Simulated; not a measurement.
# NaFeO2 (R-3m): notebook

Runs on NaFeO2. Level: PBEsol. Tasks: band structure.

All numbers are computed with an electronic-structure code; they aren't measurements. Logs are shortened: lines on timing, memory, paths and dates and some standing lists are left out, and cuts for length are marked.

### 1 The structure

It takes space group R-3m (No. 166, trigonal). Conventional cell: a = 3.018 Å, b = 3.018 Å, c = 16.011 Å, α = 90.00°, β = 90.00°, γ = 120.00°. Fe (site symmetry -3m) is surrounded by 6 O at 2.06 Å. Around Na (site symmetry -3m) lie 6 O at 2.35 Å. Around O (site symmetry 3m) lie 3 Fe at 2.06 Å and 3 Na at 2.35 Å.

The cell is a database's computed one.

### 2 Band structure, PBEsol, collinear spin, ferromagnetic start

The input, input.yaml:

```yaml
crystal:
  lattice:
    - [1.5090029946, 0.8712232851, 5.337054717]
    - [-1.5090029946, 0.8712232851, 5.337054717]
    - [0.0, -1.7424465703, 5.337054717]
  atoms:
    - { symbol: Fe, position: [0.5, 0.5, 0.5], spin: 3.0 }
    - { symbol: Na, position: [0.0, 0.0, 0.0] }
    - { symbol: O, position: [0.23486116, 0.23486116, 0.23486116] }
    - { symbol: O, position: [0.76513884, 0.76513884, 0.76513884] }
kpoints:
  mp_grid: { grid: [10, 10, 10] }
  band_path:
    path:
      - [0.0, 0.0, 0.0]
      - [0.5, 0.0, 0.0]
      - [0.5, 0.1844316326, -0.1844316326]
    npoints: 12
scf:
  occupations: { method: fermi_dirac, width: 0.05 }
hamiltonian:
  xc: pbesol
  pseudopotentials: { kind: all_electron, lapw: { basis_error: 0.002 } }
magnetization:
  spin_polarized: true
output:
  forces: true
  stress: true
  eigenvalues: true
```

Potentials or basis: all-electron LAPW, scalar-relativistic.

Command:

```
$ dft run input.yaml --threads 4 --pin off --max-ram 12288MiB --backend cpu --events-out ev --progress --plain --runs-dir out
```

The program printed:

```text
Warning: RAYON_NUM_THREADS=4 ignored (pool sized by the plan → 4); use --threads N
LAPW: plane waves up to 9.680 Å⁻¹, error target 2.0e-3 eV per atom; small_component_spin mean_spin; O in spheres of 0.931 Å, 8 of its electrons in bands, Dirac shells []; Na in spheres of 1.125 Å, 9 of its electrons in bands, Dirac shells []; Fe in spheres of 1.125 Å, 16 of its electrons in bands, Dirac shells [] (how accurate: hamiltonian.pseudopotentials.lapw.basis_error, Limitations)
Engine: dft, aarch64-unknown-linux-gnu
Pseudopotentials: kind: all_electron
Pseudopotential: Fe, LAPW, valence charge 16, lapw/all_electron/scalar/gaussian/Fe, Koelling and Harmon's equation, gaussian nucleus
Pseudopotential: Na, LAPW, valence charge 9, lapw/all_electron/scalar/gaussian/Na, Koelling and Harmon's equation, gaussian nucleus
Pseudopotential: O, LAPW, valence charge 8, lapw/all_electron/scalar/gaussian/O, Koelling and Harmon's equation, gaussian nucleus
Functional definition: PBEsol
  exchange = pbesol_x
  correlation = pbesol_c
Crystal: 4 atoms, lattice volume = 42.099 Å³
Basis set: ecut = 357.0080751707817 eV, 647 PW (Γ), FFT grids on a1−a3, a2−a3, a3, exchange–correlation at level 2
Bands: 27, of which v1, the nominal top of the filled ones, is band 21 counted from 1 (20 counted from 0)
Symmetry: 12 space group operations
Space group: R-3m (ITA 166), of the structure as read, at distance tolerance 3.5e-5 Å
Magnetic group: BNS 166.97 (UNI 1327), of the structure as read, at distance tolerance 3.5e-5 Å
k-points: 116 of 1000
Non-local potential: Fe, projectors of the file, none
Non-local potential: Na, projectors of the file, none
Non-local potential: O, projectors of the file, none
Initial density: superposition of atomic densities (chi_scale 0.1, normalization cell, long waves kept (reshape's long-wave potential 0.16 eV rms))
Starting moments: Σ|m| = 3 μB on 1 of 4 sites
Initial wavefunctions: plane waves of lowest kinetic energy (no species holds an atomic orbital)
Functional: x = pbesol(κ = 0.804, μ = 0.12345679012345678), c = pbesol(β = 0.046)
iter 1 solved again at ethr=1.69e-2 eV; its pass at ethr=1.00e-1 eV (dr2=6.91e0 eV) is discarded
SCF iter   1: F=—  HF=-43098.760140 eV  |F-HF|=—  |Δ(HF+E_count)|=         —  Δρ=8.60e-2 (↑6.51e-2 ↓8.60e-2)  dr2=6.91e0  dr2_m=9.52e-1  M=5.000 μB ∫|m|=5.000 μB  β_m=0.30  ethr=1.69e-2  ⟨swp⟩=2.0  Hψ=40479  notcnv=0
Mixer restart at iter 1: flushing history
preconditioner: auto → none  [insulator: Δε(μ)=0.654 eV  Ē_g=16.555 eV  σ=0.050 eV  W_gap=1.00  n_scr=16 (ndim 8)  ℏωp=29.7 eV  f_vac=0.000  D(μ)=0.00/eV (n_scr^D=0)  ε∞_Penn≈4.2]
SCF iter   2: F=—  HF=-43096.001963 eV  |F-HF|=—  |Δ(HF+E_count)|=    2.76e0  Δρ=2.63e-2 (↑1.06e-2 ↓2.63e-2)  dr2=8.56e-1  dr2_m=4.97e-2  M=3.205 μB ∫|m|=3.206 μB  β_m=0.27  ethr=1.69e-2  ⟨swp⟩=2.1  Hψ=18806  notcnv=0
preconditioner: auto → Kerker (q_TF=auto, 2.716 Å⁻¹)  [metal: Δε(μ)=0.001 eV  Ē_g=15.688 eV  σ=0.050 eV  W_gap=0.01  n_scr=16 (ndim 8)  ℏωp=29.7 eV  f_vac=0.006  D(μ)=4.74/eV (n_scr^D=60)]
spin=Collinear: Kerker preconditioning applied to the charge; magnetization (m = ρ↑ − ρ↓) channel mixes plain (no charge-response kernel on spin).
SCF iter   3: F=—  HF=-43096.111035 eV  |F-HF|=—  |Δ(HF+E_count)|=   1.09e-1  Δρ=2.95e-2 (↑2.89e-2 ↓2.95e-2)  dr2=5.25e-1  dr2_m=2.31e-1  M=4.581 μB ∫|m|=4.581 μB  β_m=0.37  ethr=2.09e-3  ⟨swp⟩=2.0  Hψ=19264  notcnv=0
SCF iter   4: F=—  HF=-43096.328111 eV  |F-HF|=—  |Δ(HF+E_count)|=   2.17e-1  Δρ=2.88e-2 (↑2.73e-2 ↓2.88e-2)  dr2=7.15e-1  dr2_m=1.61e-1  M=4.928 μB ∫|m|=4.928 μB  β_m=0.27  ethr=1.28e-3  ⟨swp⟩=2.0  Hψ=19243  notcnv=0
SCF iter   5: F=—  HF=-43095.994301 eV  |F-HF|=—  |Δ(HF+E_count)|=   3.34e-1  Δρ=5.52e-3 (↑4.89e-3 ↓5.52e-3)  dr2=1.51e-1  dr2_m=1.30e-3  M=4.600 μB ∫|m|=4.602 μB  β_m=0.50  ethr=1.28e-3  ⟨swp⟩=2.2  Hψ=18842  notcnv=0
SCF iter   6: F=—  HF=-43095.977103 eV  |F-HF|=—  |Δ(HF+E_count)|=         —  Δρ=4.32e-3 (↑2.05e-3 ↓4.32e-3)  dr2=6.97e-2  dr2_m=9.44e-4  M=4.723 μB ∫|m|=4.727 μB  β_m=0.50  ethr=3.69e-4  ⟨swp⟩=2.0  Hψ=19078  notcnv=0
Mixer restart at iter 6: flushing history
the basis was enlarged: its passes take 408.4 KiB over the memory plan, 4 of 4 planned eigensolver slots
SCF iter   7: F=—  HF=-43095.970306 eV  |F-HF|=—  |Δ(HF+E_count)|=   6.80e-3  Δρ=1.89e-3 (↑1.88e-3 ↓1.89e-3)  dr2=3.21e-2  dr2_m=2.47e-5  M=4.752 μB ∫|m|=4.755 μB  β_m=0.53  ethr=1.70e-4  ⟨swp⟩=2.0  Hψ=17999  notcnv=0
SCF iter   8: F=—  HF=-43095.968720 eV  |F-HF|=—  |Δ(HF+E_count)|=   1.59e-3  Δρ=1.88e-3 (↑1.56e-3 ↓1.88e-3)  dr2=2.73e-2  dr2_m=2.15e-5  M=4.742 μB ∫|m|=4.747 μB  β_m=0.61  ethr=7.83e-5  ⟨swp⟩=2.0  Hψ=17767  notcnv=0
SCF iter   9: F=—  HF=-43095.962936 eV  |F-HF|=—  |Δ(HF+E_count)|=   5.78e-3  Δρ=1.16e-3 (↑1.16e-3 ↓9.54e-4)  dr2=6.43e-3  dr2_m=1.39e-4  M=4.769 μB ∫|m|=4.773 μB  β_m=0.38  ethr=6.66e-5  ⟨swp⟩=2.0  Hψ=18212  notcnv=0
SCF iter  10: F=—  HF=-43095.961658 eV  |F-HF|=—  |Δ(HF+E_count)|=   1.28e-3  Δρ=7.11e-4 (↑6.53e-4 ↓7.11e-4)  dr2=1.69e-3  dr2_m=7.53e-5  M=4.779 μB ∫|m|=4.783 μB  β_m=0.59  ethr=1.57e-5  ⟨swp⟩=2.0  Hψ=17951  notcnv=0
iter 11 solved again at ethr=2.85e-7 eV; its pass at ethr=4.13e-6 eV (dr2=1.17e-4 eV) is discarded
SCF iter  11: F=—  HF=-43095.961238 eV  |F-HF|=—  |Δ(HF+E_count)|=   4.20e-4  Δρ=2.07e-4 (↑2.07e-4 ↓1.79e-4)  dr2=1.17e-4  dr2_m=5.03e-7  M=4.791 μB ∫|m|=4.795 μB  β_m=0.80  ethr=2.85e-7  ⟨swp⟩=2.0  Hψ=30723  notcnv=0
SCF iter  12: F=—  HF=-43095.961243 eV  |F-HF|=—  |Δ(HF+E_count)|=   5.01e-6  Δρ=1.01e-4 (↑1.01e-4 ↓8.62e-5)  dr2=2.45e-5  dr2_m=3.98e-7  M=4.791 μB ∫|m|=4.795 μB  β_m=0.90  ethr=2.85e-7  ⟨swp⟩=2.0  Hψ=17886  notcnv=0
SCF iter  13: F=—  HF=-43095.961245 eV  |F-HF|=—  |Δ(HF+E_count)|=   1.85e-6  Δρ=2.72e-5 (↑2.72e-5 ↓2.14e-5)  dr2=9.45e-7  dr2_m=4.86e-8  M=4.790 μB ∫|m|=4.794 μB  β_m=0.95  ethr=5.96e-8  ⟨swp⟩=2.3  Hψ=17963  notcnv=0
SCF iter  14: F=—  HF=-43095.961245 eV  |F-HF|=—  |Δ(HF+E_count)|=   2.23e-7  Δρ=6.33e-6 (↑6.33e-6 ↓4.94e-6)  dr2=6.58e-8  dr2_m=9.61e-10  M=4.790 μB ∫|m|=4.794 μB  β_m=0.97  ethr=2.30e-9  ⟨swp⟩=2.5  Hψ=18152  notcnv=0
SCF iter  15: F=-43095.961245 eV  HF=-43095.961245 eV  |F-HF|=2.64e-8  |Δ(HF+E_count)|=   2.25e-8  Δρ=3.10e-6 (↑2.14e-6 ↓3.10e-6)  dr2=1.21e-8  dr2_m=6.60e-10  M=4.790 μB ∫|m|=4.794 μB  ethr=1.61e-10  ⟨swp⟩=2.0  Hψ=17889  notcnv=0
SCF 1 converged in 15 iterations: F = -43095.961245 eV  dr2 = 1.21e-8
NSCF: frozen V_eff on 25 k-points
SCF converged after 15 iterations
Magnetization: 4.7905 μB (22.8952 up, 18.1048 down)
Absolute magnetization: 4.7944 μB (∫|ρ↑−ρ↓|)
Spin contamination: 0.0130 ħ² per cell (⟨S²⟩ above its minimum at these occupations)
Per-site moments (μB) at R_I (Å): [(3.9178117544476105, 1.1251036220316184), (0.011591049654150254, 1.1251036220316184), (0.34518336342610256, 0.9311811510444215), (0.34518336342610256, 0.9311811510444215)]
Free energy (F): -43095.961245 eV
Harris-Foulkes:  -43095.961245 eV  (|F-HF|=2.64e-8)
Internal energy: -43095.943105 eV  (E = F + TS)
E sigma→0 (E₀):  -43095.952175 eV
Entropy (-TS):   -0.018140 eV (-4.535 meV/atom)
Fermi energy:    9.400310 eV
--- Per-component energies (eV) ---
  E_band       = -2497.976820
  E_kinetic    = 43561.175111
  E_xc         = -2323.289673
  E_electrostatic = -84333.828542  (all electrons and nuclei)
  E_smearing   = -0.018140  (= −TS)
  E_closure    = 0.000000  (closes the sum)
  E_atoms      = -43068.882182  (free atoms, spherical and without spin; not in F)
  Σ components = -43095.961245   (vs F -43095.961245, Δ=0.00e0)
  Basis errors (estimates in eV, not in F): energy 6.6e-4 per atom: plane waves 5.7e-4 (3.2e-4 summed), levels above the bands 1.7e-100, relativity 5.7e-8, radial functions 8.4e-5, core shells 8.9e-8; eigenvalues (radial functions only) 1.9e-5; not estimated: angular momenta, meshes, grids; target (lapw.basis_error) 2.0e-3; muffin-tin radii O 0.931 Å, Na 1.125 Å, Fe 1.125 Å
--- Forces (eV/Å), atoms counted from 1 ---
  atom   1  Fe    -0.00000000     0.00000000     0.00000000
  atom   2  Na     0.00000000     0.00000000     0.00000000
  atom   3  O      0.00000000     0.00000000    -0.09835188
  atom   4  O      0.00000000    -0.00000000     0.09835188
  max |Σ_I F_I| component: 5.78e-19 eV/Å
--- Stress (GPa, compression-positive) ---
       -1.146881       0.000000      -0.000000
        0.000000      -1.146881      -0.000000
       -0.000000      -0.000000       0.170186
  P = ⅓ Tr σ = -0.7079 GPa (-7.079 kbar)
--- Band table (eV; the first three rows and the last of 232) ---
  k-point 0 ↑: bands = ["-494.3780", "-494.3780", "-80.9371", "-47.0536", "-47.0536", "-47.0434", "-40.8923", "-13.0790", "-12.9113", "-12.9113", "-9.6856", "-8.2704", "2.6108", "3.5391", "3.5391", "5.4507", "5.4507", "6.6344", "7.0977", "7.2912", "7.2912", "9.4514", "9.4514", "12.3189", "16.0485", "18.3431", "24.7428"]
  k-point 1 ↑: bands = ["-494.3780", "-494.3780", "-80.9367", "-47.0579", "-47.0547", "-47.0427", "-40.8901", "-13.0678", "-12.9400", "-12.9162", "-9.5852", "-8.2768", "2.7533", "3.4815", "3.6035", "5.2834", "5.3510", "6.4405", "7.1067", "7.2156", "7.3209", "9.1537", "9.3988", "12.8326", "16.4851", "18.4272", "23.6998"]
  k-point 2 ↑: bands = ["-494.3780", "-494.3780", "-80.9357", "-47.0690", "-47.0574", "-47.0411", "-40.8842", "-13.0391", "-13.0111", "-12.9290", "-9.3179", "-8.2905", "3.0881", "3.4280", "3.7583", "4.6498", "5.1768", "6.1260", "6.9921", "7.2197", "7.2840", "8.5985", "9.3103", "14.0070", "17.3882", "18.6943", "22.0066"]
  k-point 115 ↓: bands = ["-494.0877", "-494.0877", "-76.3297", "-42.5689", "-42.5382", "-42.5382", "-40.8842", "-13.0755", "-12.9025", "-12.9025", "-8.8528", "-7.9325", "4.4287", "5.5461", "5.5461", "6.3870", "7.8386", "7.8386", "9.5015", "9.5015", "10.1871", "12.0774", "12.0774", "15.0175", "15.2675", "18.4929", "24.3223"]
```

Wall time 44 s (4 threads of Arm Neoverse V1, shared host); peak memory 1 GiB.

What came out:

- Free energy: -43095.9612 eV
- Pressure: -0.7 GPa
- Largest force: 0.098 eV/Å
- Band gap along the path: none (metal or under the smearing width)
- Net moment: 4.79 μB per cell
- Absolute moment: 4.79 μB per cell
- Site moments: Fe +3.92; Na +0.01; O +0.35 μB

Forces in eV/Å, atoms in the order of the input:
```
Fe   0.000  0.000  0.000
Na   0.000  0.000  0.000
O    0.000  0.000 -0.098
O    0.000  0.000  0.098
```

Levels at the corners of the path, in eV from the Fermi level:
Spin up:
| point | band 20 | band 21 | band 22 | band 23 | band 24 | band 25 | band 26 | band 27 |
| --- | --- | --- | --- | --- | --- | --- | --- | --- |
| Γ | -2.11 | -2.11 | 0.05 | 0.05 | 2.92 | 6.65 | 8.94 | 15.34 |
| L | -3.28 | -2.87 | -0.59 | -0.05 | 8.17 | 8.23 | 9.20 | 10.25 |
| B1 | -2.71 | -2.59 | -0.60 | -0.54 | 8.52 | 9.04 | 10.22 | 11.17 |
Spin down:
```
point  band 14  band 15  band 16  band 17  band 18  band 19  band 20  band 21  band 22  band 23
    Γ    -3.89    -3.89    -1.70    -1.49    -1.49     0.10     0.10     0.74     2.63     2.63
    L    -4.74    -3.61    -3.60    -2.85    -2.67    -0.01     0.74     0.92     2.33     2.62
   B1    -4.96    -4.56    -3.46    -3.17    -3.00     0.34     0.87     0.88     2.28     2.32
```

Caveat: a cell with one magnetic atom can't hold antiferromagnetic order, which such compounds often take; semilocal functionals often make such compounds metallic where correlation or magnetic order opens a gap, which also shifts bond lengths.

### 3 Band structure, PBEsol, collinear spin, ferromagnetic start

input.yaml, as its differences from that of step 2:

```diff
@@ -22,3 +22,6 @@
   xc: pbesol
-  pseudopotentials: { kind: all_electron, lapw: { basis_error: 0.002 } }
+  pseudopotentials:
+    kind: all_electron
+    lapw: { basis_error: 0.002 }
+    relativity: none
 magnetization:
```

Potentials or basis: all-electron LAPW, non-relativistic.

Command:

```
$ dft run input.yaml --threads 4 --pin off --max-ram 12288MiB --backend cpu --events-out ev --progress --plain --runs-dir out
```

The program printed:

```text
Warning: RAYON_NUM_THREADS=4 ignored (pool sized by the plan → 4); use --threads N
LAPW: plane waves up to 9.682 Å⁻¹, error target 2.0e-3 eV per atom; O in spheres of 0.931 Å, 8 of its electrons in bands, Dirac shells []; Na in spheres of 1.125 Å, 9 of its electrons in bands, Dirac shells []; Fe in spheres of 1.125 Å, 16 of its electrons in bands, Dirac shells [] (how accurate: hamiltonian.pseudopotentials.lapw.basis_error, Limitations)
[... 2 set-up lines as earlier in the session ...]
Pseudopotential: Fe, LAPW, valence charge 16, lapw/all_electron/none/Fe, Schrödinger's equation, point nucleus
Pseudopotential: Na, LAPW, valence charge 9, lapw/all_electron/none/Na, Schrödinger's equation, point nucleus
Pseudopotential: O, LAPW, valence charge 8, lapw/all_electron/none/O, Schrödinger's equation, point nucleus
[... 3 set-up lines as earlier in the session ...]
Crystal: 4 atoms, lattice volume = 42.099 Å³
Basis set: ecut = 357.1520007033977 eV, 647 PW (Γ), FFT grids on a1−a3, a2−a3, a3, exchange–correlation at level 2
Bands: 27, of which v1, the nominal top of the filled ones, is band 21 counted from 1 (20 counted from 0)
[... 1 set-up line as earlier in the session ...]
[... 46 lines left out ...]
Fermi energy:    9.341571 eV
--- Per-component energies (eV) ---
  E_band       = -2487.898404
  E_kinetic    = 42781.989131
  E_xc         = -2310.154576
  E_electrostatic = -83310.427035  (all electrons and nuclei)
  E_smearing   = -0.019839  (= −TS)
  E_closure    = 0.000000  (closes the sum)
  E_atoms      = -42811.401466  (free atoms, spherical and without spin; not in F)
  Σ components = -42838.612320   (vs F -42838.612320, Δ=0.00e0)
  Basis errors (estimates in eV, not in F): energy 6.5e-4 per atom: plane waves 5.7e-4 (3.2e-4 summed), levels above the bands 3.6e-101, relativity 0.0e0, radial functions 7.7e-5, core shells 9.5e-8; eigenvalues (radial functions only) 1.3e-4; not estimated: angular momenta, meshes, grids; target (lapw.basis_error) 2.0e-3; muffin-tin radii O 0.931 Å, Na 1.125 Å, Fe 1.125 Å
--- Forces (eV/Å), atoms counted from 1 ---
  atom   1  Fe    -0.00000000     0.00000000    -0.00000000
  atom   2  Na     0.00000000     0.00000000    -0.00000000
  atom   3  O      0.00000000     0.00000000    -0.04706008
  atom   4  O      0.00000000    -0.00000000     0.04706008
  max |Σ_I F_I| component: 8.67e-19 eV/Å
--- Stress (GPa, compression-positive) ---
       -0.645147       0.000000       0.000000
        0.000000      -0.645147      -0.000000
        0.000000      -0.000000       0.665282
  P = ⅓ Tr σ = -0.2083 GPa (-2.083 kbar)
--- Band table (eV; the first three rows and the last of 232) ---
  k-point 0 ↑: bands = ["-493.9539", "-493.9539", "-78.6368", "-46.4277", "-46.4277", "-46.4084", "-40.7000", "-13.1051", "-12.9394", "-12.9394", "-9.6219", "-8.2292", "2.6235", "3.5075", "3.5075", "5.3915", "5.3915", "6.6078", "7.0865", "7.2862", "7.2862", "9.4030", "9.4030", "12.4422", "16.1145", "18.4315", "24.8509"]
  k-point 1 ↑: bands = ["-493.9539", "-493.9539", "-78.6364", "-46.4322", "-46.4288", "-46.4077", "-40.6977", "-13.0940", "-12.9678", "-12.9442", "-9.5229", "-8.2357", "2.7645", "3.4526", "3.5720", "5.2329", "5.2958", "6.4312", "7.0927", "7.1987", "7.3116", "9.1080", "9.3509", "12.9416", "16.5459", "18.5205", "23.8279"]
  k-point 2 ↑: bands = ["-493.9539", "-493.9539", "-78.6352", "-46.4439", "-46.4316", "-46.4060", "-40.6918", "-13.0657", "-13.0385", "-12.9570", "-9.2594", "-8.2500", "3.0903", "3.4117", "3.7271", "4.6328", "5.1282", "6.1164", "6.9647", "7.2013", "7.2675", "8.5536", "9.2633", "14.0921", "17.4408", "18.7995", "22.1566"]
  k-point 115 ↓: bands = ["-493.6603", "-493.6603", "-74.0882", "-41.9814", "-41.9527", "-41.9527", "-40.6918", "-13.1005", "-12.9306", "-12.9306", "-8.7868", "-7.8828", "4.4560", "5.5230", "5.5230", "6.3920", "7.8402", "7.8402", "9.4138", "9.4138", "10.1317", "12.0011", "12.0011", "15.0488", "15.3920", "18.5260", "24.3575"]
```

bands.tsv:

```text
[... 34 lines left out ...]
```

Run time: 46 s. Hardware: 4 threads of Arm Neoverse V1, shared host; peak memory 1 GiB.

Results:

* Free energy: -42838.6123 eV
* Pressure: -0.2 GPa
* Largest force: 0.047 eV/Å
* Band gap along the path: none (metal or under the smearing width)
* Net moment: 4.76 μB per cell
* Absolute moment: 4.77 μB per cell
* Site moments: Fe +3.89; Na +0.01; O +0.35 μB

Forces on the atoms (eV/Å):
```
Fe   0.000  0.000  0.000
Na   0.000  0.000  0.000
O    0.000  0.000 -0.047
O    0.000  0.000  0.047
```

Stress tensor (GPa, compression positive):
```
-0.65  0.00  0.00
 0.00 -0.65  0.00
 0.00  0.00  0.67
```

Levels at the corners of the path, in eV from the Fermi level:
Spin up:
```
point  band 21  band 22  band 23  band 24  band 25  band 26
    Γ    -2.06     0.06     0.06     3.10     6.77     9.09
    L    -2.84    -0.58    -0.04     8.29     8.34     9.28
   B1    -2.57    -0.59    -0.53     8.59     9.10    10.54
```
Spin down:
```csv
point,band 15,band 16,band 17,band 18,band 19,band 20,band 21,band 22
Γ,-3.85,-1.64,-1.43,-1.43,0.07,0.07,0.73,2.61
L,-3.57,-3.57,-2.79,-2.60,-0.03,0.70,0.89,2.31
B1,-4.46,-3.40,-3.12,-2.94,0.31,0.85,0.85,2.26
```

Caveat: a cell with one magnetic atom can't hold antiferromagnetic order, which such compounds often take; semilocal functionals often make such compounds metallic where correlation or magnetic order opens a gap, which also shifts bond lengths.
